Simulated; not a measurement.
**Relaxing BeMo₃**

The calculation used DFT PBE, scalar-relativistic, plane waves, PAW. Cutoff 420 eV, Γ-centred k mesh, Gaussian smearing, no spin polarisation in the final step.

This is the end of a relaxation of cell and atoms.

```
CELL_PARAMETERS angstrom
4.83950 0.00000 0.00000
0.00000 4.83950 0.00000
0.00000 0.00000 4.83950
ATOMIC_POSITIONS crystal
Be 0.00000 0.00000 0.00000
Be 0.50000 0.50000 0.50000
Mo 0.25000 0.00000 0.50000
Mo 0.75000 0.00000 0.50000
Mo 0.00000 0.50000 0.25000
Mo 0.00000 0.50000 0.75000
Mo 0.50000 0.75000 0.00000
Mo 0.50000 0.25000 0.00000
```

The zero of energy is the elements' standard structures at the same level; no fitted shifts are applied.

(1) What space group does it have?

(2) How far does it lie from the elements in energy?

(3) Is it a metal?

Results:

(1) Pm-3n (No. 223). Conventional cell: a = 4.840 Å. Be is coordinated by 12 Mo at 2.71 Å; around Mo lie 2 Mo at 2.42 Å, 4 Be at 2.71 Å and 8 Mo at 2.96 Å.

(2) 0.00 eV/atom.

(3) Yes, bands cross the Fermi level on the 8×8×8 mesh.

The final run used a 8×8×8 mesh on its 8-atom cell and 0.10 eV smearing. For metals, differences of a few meV/atom aren't resolved.

Cost: 2 runs of about 0.47 core-minutes in all, on Intel Xeon 6975P-C (Granite Rapids) (shared hosts).